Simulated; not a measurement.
**Ca₂NF: where the heat goes in a short trajectory**

The calculation used an electronic-structure code, DFT PBE, scalar-relativistic, plane waves, PAW. Cutoff 420 eV, shifted (0.5, 0.5, 0.5 steps) 2×2×2 k-points, Fermi–Dirac smearing of 0.039 eV. The mesh is coarse. No spin polarisation.

16 atoms start on the lattice sites below (V = 254.2 Å³, 1.01 times the source cell's; static pressure -0.92 GPa, largest force component 0.06 eV/Å) with velocities drawn for 450 K; Langevin thermostat aiming at the same temperature, fixed cell, 60 steps of 4 fs.

```
CELL_PARAMETERS angstrom
2.46762 -2.46762 5.21868
2.46762 -2.46762 -5.21868
4.93523 4.93523 0.00000
ATOMIC_POSITIONS crystal
Ca 0.27209 0.72791 0.00000
Ca 0.77209 0.22791 0.50000
Ca 0.27209 0.22791 0.25000
Ca 0.77209 0.72791 0.75000
Ca 0.72791 0.27209 0.00000
Ca 0.22791 0.77209 0.50000
Ca 0.72791 0.77209 0.25000
Ca 0.22791 0.27209 0.75000
N 0.50000 0.50000 0.00000
N 0.00000 0.00000 0.50000
N 0.50000 0.00000 0.25000
N 0.00000 0.50000 0.75000
F 0.00000 0.50000 0.25000
F 0.50000 0.00000 0.75000
F 0.00000 0.00000 0.00000
F 0.50000 0.50000 0.50000
```

```
t (fs) T (K) kinetic energy (meV/atom) potential energy over the first frame (meV/atom) P with the kinetic part (GPa)
   0.0    422                       54.5                                               0.0                          -0.56
  16.0    250                       32.3                                              25.9                          -0.29
  32.0    303                       39.1                                              37.3                           0.10
  48.0    330                       42.7                                              36.4                           0.30
  64.0    464                       60.0                                              44.4                           0.60
  80.0    344                       44.5                                              59.9                           0.44
  96.0    460                       59.4                                              56.6                           0.47
 112.0    542                       70.1                                              56.2                           0.83
 128.0    389                       50.3                                              61.1                           1.51
 144.0    381                       49.3                                              55.6                           2.01
 160.0    435                       56.2                                              62.0                           2.11
 176.0    509                       65.8                                              62.1                           1.91
 192.0    507                       65.5                                              47.7                           1.06
 208.0    369                       47.7                                              41.2                           0.37
 224.0    363                       47.0                                              38.7                           0.33
 240.0    188                       24.2                                              57.2                           0.52
```

T counts 3N degrees of freedom. Means over every step of the second half, not only the rows shown: T = 421 K, kinetic energy 54.4 meV/atom, potential energy 52.9 meV/atom, P = 1.27 GPa.

Does the potential energy follow equipartition for harmonic vibrations?

In a harmonic crystal each vibration holds as much potential as kinetic energy on average; T is counted on all 3N degrees of freedom here, and the thermostat also drives the centre of mass, which has no potential energy, so the share is (N − 1)/N of the kinetic energy, 51.0 meV/atom. The run has 52.9, a ratio of 1.04. That is near one, as for a crystal vibrating about its sites. The time step adds a little: a Verlet scheme lowers a mode's mean kinetic energy against its potential energy by the factor 1 − (ωΔt)²/4. So short a run gives a rough mean.

Split the rise of pressure into the kinetic part and the rest. Can a thermal Grüneisen parameter be estimated?

The program counts the kinetic part as N k_B T/V = 0.37 GPa. The pressure lies 2.20 GPa over the static one in all, so the forces add 1.83 GPa. For a harmonic mode with ω ∝ V^(−γ) and an amplitude that scales with the cell, the forces add (2γ − 2/3)U/V, which needs no equipartition; when U equals the kinetic energy K, this and the kinetic part 2K/(3V) sum to the Mie–Grüneisen γE_th/V. With U = N × 52.9 meV, γ = 1/3 + V ΔP_forces/(2U) = 2.05, for harmonic vibrations a mean over the modes weighted by their potential energy, for uniform scaling of the cell (in a layered or otherwise anisotropic crystal this differs from γ under hydrostatic pressure). Most solids fall between 1 and 3, and tetrahedral, framework and layered ones often lower; anharmonic motion and pressure swings in a cell of 16 atoms make this value uncertain by tenths or more. The mean pressure differs by 1.2 GPa between the two halves of this window, worth 1.1 in γ, so slow motion isn't averaged out and the value is a rough guess.

Wall time of the runs with 16 atoms in the input: PBE single point, 1.6 s; PBE dynamics run, 79 s. They ran on 4 threads (processor not recorded). Launch command: `dft run input.yaml --threads 4 --pin off --max-ram 5120MiB --backend cpu --events-out ev --progress --plain --runs-dir out`. The times give a sense of scale, and aren't a controlled comparison. The program was a development build.
